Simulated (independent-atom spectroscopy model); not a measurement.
Line intensities are computed for a thin foil, without absorption or detector efficiency. Only a fixed set of main lines is modelled (Kα, Kβ; from Sc Lℓ, Lη, Lα, Lβ1-4,6,15, Lγ1-3; from Gd Mα and Mβ, which are rough), and Siegbahn partners within 80 eV are merged at their weighted mean. Lines under 0.5 % are left out. Conditions: 80 keV beam, spectrum up to 20 keV.

**Question.** Every element of the compound shows at least one peak. Which elements are present, and in what ratio?

```tsv
energy (keV)	relative intensity
1.582	4.0
1.649	1.5
1.806	100.0
1.872	42.9
1.902	0.59
1.943	5.9
2.196	0.75
2.422	76.4
2.525	38.8
9.419	1.9
10.731	3.6
10.839	32.1
12.691	1.5
12.976	6.9
13.024	11.8
13.211	1.6
14.142	42.8
15.248	2.4
15.832	6.8
16.085	0.87
```

In this model the signal per atom, relative to the largest, is 0.655 for the peak at 1.806, 1.00 for the peak at 2.422.

**Answer.** Sr₂Bi. Assignments: 1.582 Sr Lℓ, 1.649 Sr Lη, 1.806 Sr Lα1,2, 1.872 Sr Lβ1, 1.902 Sr Lβ6, 1.943 Sr Lβ3,4, 2.196 Sr Lγ2,3, 2.422 Bi Mα1,2, 2.525 Bi Mβ, 9.419 Bi Lℓ, 10.731 Bi Lα2, 10.839 Bi Lα1, 12.691 Bi Lβ4, 12.976 Bi Lβ2,15, 13.024 Bi Lβ1, 13.211 Bi Lβ3, 14.142 Sr Kα1,2, 15.248 Bi Lγ1, 15.832 Sr Kβ1,3, 16.085 Sr Kβ2. Intensity over signal per atom gives Sr 100.0/0.655 ≈ 150, Bi 76.4/1.00 ≈ 76, in the ratio 2 : 1.
